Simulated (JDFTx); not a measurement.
# MgSe (Fm-3m) in JDFTx: equation of state

Aim: energy against volume of MgSe in PBE, for its equilibrium volume and stiffness.

Everything below comes from runs of JDFTx 1.7.0 (patched build). Logs are shortened: lines on timing, memory, paths and dates and some standing lists are left out, and cuts for length are marked. The log counts tension as positive stress, the text compression.

**1. The crystal as given**

The structure is cubic, space group Fm-3m (No. 225). Conventional cell: a = 5.451 Å, b = 5.451 Å, c = 5.451 Å, α = 90.00°, β = 90.00°, γ = 90.00°. Se (site symmetry m-3m) is surrounded by 6 Mg at 2.73 Å. Mg (site symmetry m-3m) has 6 Se at 2.73 Å as nearest neighbours.

**2. Equation of state, PBE, 19.03 Å³/atom (volume scaled by 0.94)**

The input, MgSe.in:

```
lattice \
    0.0000000000     5.0453078558     5.0453078558 \
    5.0453078558     0.0000000000     5.0453078558 \
    5.0453078558     5.0453078558     0.0000000000
coords-type Lattice
ion Se     0.5000000000     0.5000000000     0.5000000000 1
ion Mg     0.0000000000     0.0000000000     0.0000000000 1

ion-species pseudo/Se.upf
ion-species pseudo/Mg.upf
elec-cutoff 43
elec-ex-corr gga-PBE
kpoint-folding 8 8 8
elec-smearing Fermi 0.0018374661
elec-n-bands 19
electronic-SCF nIterations 100 energyDiffThreshold 1e-08
electronic-minimize nIterations 30 energyDiffThreshold 1e-7
forces-output-coords Cartesian

dump-name run.$VAR
dump End Ecomponents EigStats BandEigs Kpoints Forces Stress
```

Potentials or basis: PseudoDojo-SR-PBE-0.5-standard.

Launch:

```console
jdftx -c 1 -i MgSe.in -o MgSe.out
```

The program printed:

```text
*************** JDFTx 1.7.0 (patched build) ***************

[... 9 lines left out ...]
---------- Initializing the Grid ----------
R =
[            0      5.04531      5.04531  ]
[      5.04531            0      5.04531  ]
[      5.04531      5.04531            0  ]
unit cell volume = 256.858
G =
[  -0.622676   0.622676   0.622676  ]
[   0.622676  -0.622676   0.622676  ]
[   0.622676   0.622676  -0.622676  ]
Minimum fftbox size, Smin = [  44  44  44  ]
Chosen fftbox size, S = [  48  48  48  ]

---------- Exchange Correlation functional ----------
Initalized PBE GGA exchange.
Initalized PBE GGA correlation.

---------- Setting up pseudopotentials ----------
Width of ionic core gaussian charges (only for fluid interactions / plotting) set to 0

Reading pseudopotential file 'pseudo/Se.upf':
  'Se' pseudopotential, 'PBE' functional
  Generated using ONCVPSP code by D. R. Hamann
  16 valence electrons, 3 orbitals, 6 projectors, 1001 radial grid points, with lMax = 2
    3D    l: 2   occupation: 10.0   eigenvalue: -1.952304
    4S    l: 0   occupation:  2.0   eigenvalue: -0.635300
    4P    l: 1   occupation:  4.0   eigenvalue: -0.239292
  Core radius for overlap checks: 1.83 bohrs.

Reading pseudopotential file 'pseudo/Mg.upf':
  'Mg' pseudopotential, 'PBE' functional
  Generated using ONCVPSP code by D. R. Hamann
  10 valence electrons, 3 orbitals, 4 projectors, 1001 radial grid points, with lMax = 1
    2S    l: 0   occupation:  2.0   eigenvalue: -2.934267
    2P    l: 1   occupation:  6.0   eigenvalue: -1.713025
    3S    l: 0   occupation:  2.0   eigenvalue: -0.172924
  Core radius for overlap checks: 1.50 bohrs.

Initialized 2 species with 2 total atoms.

Folded 1 k-points by 8x8x8 to 512 k-points.

---------- Setting up k-points, bands, fillings ----------
Reduced to 29 k-points under symmetry.
Computing the number of bands and number of electrons
Calculating initial fillings.
nElectrons:  26.000000   nBands: 19   nStates: 29

----- Setting up reduced wavefunction bases (one per k-point) -----
average nbasis = 3459.631 , ideal nbasis = 3459.312

---------- Setting up ewald sum ----------
Optimum gaussian width for ewald sums = 2.291492 bohr.
Real space sum over 1331 unit cells with max indices [  5  5  5  ]
Reciprocal space sum over 2197 terms with max indices [  6  6  6  ]

---------- Allocating electronic variables ----------
Initializing wave functions:  linear combination of atomic orbitals
Note: number of bands (19) exceeds available atomic orbitals (14)
Se pseudo-atom occupations:   s ( 2 )  p ( 4 )  d ( 10 )
Mg pseudo-atom occupations:   s ( 2 2 )  p ( 6 )
	FillingsUpdate:  mu: +0.402261521  nElectrons: 26.000000
LCAOMinimize: Iter:   0  F: -170.7741098429572730  |grad|_K:  2.144e-03  alpha:  1.000e+00
	FillingsUpdate:  mu: +0.388742158  nElectrons: 26.000000
LCAOMinimize: Iter:   1  F: -170.7905701879074059  |grad|_K:  3.699e-05  alpha:  6.543e-01  linmin: -2.342e-02  cgtest:  7.029e-02
LCAOMinimize: Encountered beta<0, resetting CG.
[... 4 lines of inner loops ...]
	FillingsUpdate:  mu: +0.388777843  nElectrons: 26.000000
LCAOMinimize: Iter:   4  F: -170.7905769524176947  |grad|_K:  8.106e-09  alpha:  7.889e-01  linmin: -2.402e-02  cgtest:  1.314e-01
LCAOMinimize: Encountered beta<0, resetting CG.
LCAOMinimize: Converged (|Delta F|<1.000000e-06 for 2 iters).

-------- Electronic minimization -----------
Will mix electronic density at each iteration.
	FillingsUpdate:  mu: +0.388777843  nElectrons: 26.000000
	FillingsUpdate:  mu: +0.374270862  nElectrons: 26.000000
SCF: Cycle:  0   F: -170.842234718034149   dF: -5.166e-02   |Residual|: 7.884e-02   |deigs|: 1.652e-01
	FillingsUpdate:  mu: +0.366990394  nElectrons: 26.000000
SCF: Cycle:  1   F: -170.850807106121124   dF: -8.572e-03   |Residual|: 2.848e-02   |deigs|: 2.698e-02
	FillingsUpdate:  mu: +0.363372252  nElectrons: 26.000000
SCF: Cycle:  2   F: -170.852088797263036   dF: -1.282e-03   |Residual|: 6.549e-03   |deigs|: 1.447e-02
	FillingsUpdate:  mu: +0.363820237  nElectrons: 26.000000
SCF: Cycle:  3   F: -170.852092747649721   dF: -3.950e-06   |Residual|: 1.423e-03   |deigs|: 2.093e-03
	FillingsUpdate:  mu: +0.363752970  nElectrons: 26.000000
SCF: Cycle:  4   F: -170.852094537372892   dF: -1.790e-06   |Residual|: 7.979e-04   |deigs|: 4.299e-04
	FillingsUpdate:  mu: +0.363808035  nElectrons: 26.000000
SCF: Cycle:  5   F: -170.852094709696217   dF: -1.723e-07   |Residual|: 2.145e-04   |deigs|: 1.924e-04
	FillingsUpdate:  mu: +0.363790030  nElectrons: 26.000000
SCF: Cycle:  6   F: -170.852094758154749   dF: -4.846e-08   |Residual|: 1.411e-04   |deigs|: 8.295e-05
	FillingsUpdate:  mu: +0.363794367  nElectrons: 26.000000
SCF: Cycle:  7   F: -170.852094764828365   dF: -6.674e-09   |Residual|: 3.041e-05   |deigs|: 5.815e-05
	FillingsUpdate:  mu: +0.363792120  nElectrons: 26.000000
SCF: Cycle:  8   F: -170.852094766270710   dF: -1.442e-09   |Residual|: 9.546e-06   |deigs|: 3.890e-05
SCF: Converged (|Delta E|<1.000000e-08 for 2 iters).

Setting wave functions to eigenvectors of Hamiltonian

# Stress tensor in Cartesian coordinates [Eh/a0^3]:
[ -0.000235637            0            0  ]
[            0 -0.000235637            0  ]
[            0            0 -0.000235637  ]

# Ionic positions in lattice coordinates:
ion Se   0.500000000000000   0.500000000000000   0.500000000000000 1
ion Mg   0.000000000000000   0.000000000000000   0.000000000000000 1

# Forces in Cartesian coordinates:
force Se  -0.000000000000000  -0.000000000000000   0.000000000000000 1
force Mg  -0.000000000000000  -0.000000000000000  -0.000000000000000 1

# Energy components:
   Eewald =      -98.1568161028287420
       EH =       53.0088786605870368
     Eloc =     -144.6791719156838383
      Enl =      -71.0678212149340141
      Exc =      -32.2339660297212305
 Exc_core =        9.8683995429862588
       KE =      112.4084022933298570
-------------------------------------
     Etot =     -170.8520947662646563
       TS =        0.0000000000060407
-------------------------------------
        F =     -170.8520947662707101

IonicMinimize: Iter:   0  F: -170.852094766270710  |grad|_K:  4.774e-40
IonicMinimize: Converged (|grad|_K<1.000000e-04).

#--- Lowdin population analysis ---
# oxidation-state Se -1.264
# oxidation-state Mg +1.425

Dumping 'run.eigStats' ...
	eMin: -2.439526 at state 0 ( [ +0.000000 +0.000000 +0.000000 ] spin 0 )
	HOMO: +0.327859 at state 0 ( [ +0.000000 +0.000000 +0.000000 ] spin 0 )
	mu  : +0.363792
	LUMO: +0.398360 at state 20 ( [ +0.000000 +0.500000 +0.500000 ] spin 0 )
	eMax: +0.878015 at state 18 ( [ +0.000000 +0.375000 +0.500000 ] spin 0 )
	HOMO-LUMO gap: +0.070501
	Optical gap  : +0.111453 at state 0 ( [ +0.000000 +0.000000 +0.000000 ] spin 0 )
Done!
[note: mu as printed may lie anywhere between the filled and the empty levels]
```

Wall time 90 s (1 thread of Arm Neoverse V1, shared host); peak memory 0.11 GiB.

Results:

| Property | Result |
| --- | --- |
| Free energy | -4649.1223 eV |
| Pressure | 6.9 GPa |
| Band gap on the k mesh | 1.92 eV, indirect (least direct gap 3.03 eV) |
| Loewdin charges | Se -1.26; Mg +1.43 e |

Caveat: the empty levels aren't tightly converged.

**3. Equation of state, PBE, 19.44 Å³/atom (volume scaled by 0.96)**

MgSe.in: that of step 2 with these lines changed.

```diff
@@ -1,5 +1,5 @@
 lattice \
-    0.0000000000     5.0453078558     5.0453078558 \
-    5.0453078558     0.0000000000     5.0453078558 \
-    5.0453078558     5.0453078558     0.0000000000
+    0.0000000000     5.0808393635     5.0808393635 \
+    5.0808393635     0.0000000000     5.0808393635 \
+    5.0808393635     5.0808393635     0.0000000000
 coords-type Lattice
@@ -20,2 +20,2 @@
 dump-name run.$VAR
-dump End Ecomponents EigStats BandEigs Kpoints Forces Stress
+dump End Ecomponents EigStats BandEigs Kpoints Forces Stress ElecDensity Dtot KEdensity
```

Potentials or basis: PseudoDojo-SR-PBE-0.5-standard.

Launch:

```console
jdftx -c 1 -i MgSe.in -o MgSe.out
```

Run time: 94 s. Hardware: 1 thread of Arm Neoverse V1, shared host; peak memory 0.11 GiB.

The run converged. Its results:

```
Free energy            : -4649.1529 eV
Pressure               : 5.2 GPa
Band gap on the k mesh : 1.88 eV, indirect (least direct gap 2.88 eV)
Loewdin charges        : Se -1.26; Mg +1.42 e
```

Caveat: the empty levels aren't tightly converged.

[end of part 1 of 2]
